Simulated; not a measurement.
Crystal: BiSb.

```
Bi Sb
1.0
     4.73396    0.00000    0.00000
     2.63998    3.92948    0.00000
     2.63998    1.40681    3.66902
Bi Sb
1 1
Direct
  0.23197 0.23197 0.23197
  0.76803 0.76803 0.76803
```

The cell comes from a database or a generator and needn't be the stable form of this composition.

The cell isn't the ideal one: the cell as VASP's run set it.

* Program: unnamed code
* Task: relaxation of cell and atoms
* Functional: BLYP
* Dispersion: D3(BJ)
* Potentials or basis: all-electron LAPW, scalar-relativistic
* Basis error allowed: 0.001 eV/atom
* k mesh: 7 × 7 × 7
* Occupations: gaussian, width 0.01 eV
* Spin: no spin polarisation

At the start: volume 34.13 Å³/atom.

Question: Where does the relaxation end?

Answer: Over 6 steps the energy falls by 11.5 meV/atom and the volume is 32.54 Å³/atom (-4.6 %); space group R3m (No. 160, to 0.05 Å).

Step by step:
```tsv
step	energy change (eV)	largest force (eV/Å)	volume (Å³)
1	0.0000	0.1395	68.25
2	-0.0176	0.0436	65.44
3	-0.0226	0.0019	65.01
4	-0.0230	0.0016	65.13
5	-0.0231	0.0008	65.09
6	-0.0231	0.0008	65.09
```

Final structure:
```xyz
2
Lattice="4.5849 -0.0766 -0.0527 2.4933 3.8484 -0.0527 2.4933 1.3286 3.6122" Properties=species:S:1:pos:R:3 pbc="T T T"
Bi    2.2572    1.2029    0.8270
Sb    7.3141    3.8976    2.6798
```

The BLYP+D3(BJ) cell relaxation behind this (2 atoms in its input) took 4 min of wall time on one thread of Arm Neoverse N1, with a peak memory of 0.38 GiB. Command: `dft run input.yaml --threads 1 --pin off --max-ram 3072MiB --backend cpu --events-out ev --progress --plain --runs-dir out`. The host was shared, so the time is rough. The unnamed code was a development build.
